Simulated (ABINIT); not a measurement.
Input of an ABINIT 10.8.3 (patched build) run:

File run.abi:

```
# Pseudopotentials
pp_dirpath "./"
pseudos "Nb.GGA_PBE-JTH.xml, B.GGA_PBE-JTH.xml"

# Structure
acell 5.8316948206 5.8316948206 6.247434568
rprim
     1.0000000000     0.0000000000     0.0000000000
    -0.5000000000     0.8660254038     0.0000000000
     0.0000000000     0.0000000000     1.0000000000
ntypat 2
znucl 41 5
natom 3
typat 1 2 2
xred
     0.0000000000     0.0000000000     0.0000000000
     0.6666666667     0.3333333333     0.5000000000
     0.3333333333     0.6666666667     0.5000000000

# Plane-wave basis
ecut 15.0
pawecutdg 30.0

# k points
kptopt 1
ngkpt 13 13 10
nshiftk 1
shiftk 0.0 0.0 0.0

# Exchange and correlation
ixc 11

# Bands and occupations
nband 14
occopt 3
tsmear 0.00183747

# SCF cycle
nstep 100
tolvrs 1.0e-9

# Output
iomode 3
prtwf 0
prtden 0
prteig 0
prtebands 0
enunit 1
```

Potentials or basis: JTH PAW PBE v2.0.

Run with:

```bash
$ abinit run.abi > log 2>&1
```

**Question.** What does it give for the band gap on the k mesh?

**Answer.** None (metal or under the smearing width).

Caveat: the atomic spheres overlap.

Run time: the PBE single point behind this (3 atoms in its input) took 26 s of wall time on one thread of Arm Neoverse V2. The host was shared with other jobs.
